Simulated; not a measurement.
Runs of the program on NaMgF3. It takes space group Pm-3m (No. 221, cubic). Conventional cell: a = 3.951 Å, b = 3.951 Å, c = 3.951 Å, α = 90.00°, β = 90.00°, γ = 90.00°. Around Mg (site symmetry m-3m) lie 6 F at 1.98 Å. Na (site symmetry m-3m) is surrounded by 12 F at 2.79 Å. F (site symmetry 4/mmm) has 2 Mg at 1.98 Å as nearest neighbours. The cell comes from a database or a generator and needn't be the stable form of this composition.

```tsv
cell	target pressure (GPa)	gap on the mesh (eV)	pressure (GPa)
relaxed to 5 GPa	5	(a)	5.0
relaxed	0	6.03	0.0
relaxed to 2 GPa	2	6.15	2.0
relaxed to 20 GPa	20	6.94	20.0
relaxed to 10 GPa	10	6.55	10.0
relaxed to 30 GPa	30	(b)	30.0
```

Alike in all rows: task relaxation of cell and atoms; level PBEsol; potentials or basis built-in PAW; no spin polarisation; k mesh 7 × 7 × 7; cutoff (eV) 420; smearing fermi-dirac 0.05 eV.

Fill in the values left out.

(a) 6.31; (b) 7.27.

Caveats: odd divisions of the mesh miss points on the zone boundary, where band edges often lie, so the gap on the mesh can be too wide; the plane-wave basis is chosen anew once the cell has moved, so the energies of steps on either side of that aren't comparable; the PAW data sets come from PBE, with cores solved anew for the run's functional, which leaves a small shift of forces and pressure.

A k mesh can miss the band edges.

Timing: 6 timed runs behind this (PBEsol cell relaxation; inputs of 5 atoms) took 6.9 to 9.4 s of wall time each (median 8.5 s), on 2 threads of Intel Xeon Platinum 8375C (Ice Lake). Launch command: `dft run input.yaml --threads 2 --pin off --max-ram 5632MiB --backend cpu --events-out ev --progress --plain --runs-dir out`. The hosts were shared, so the times are rough. The program was a development build.
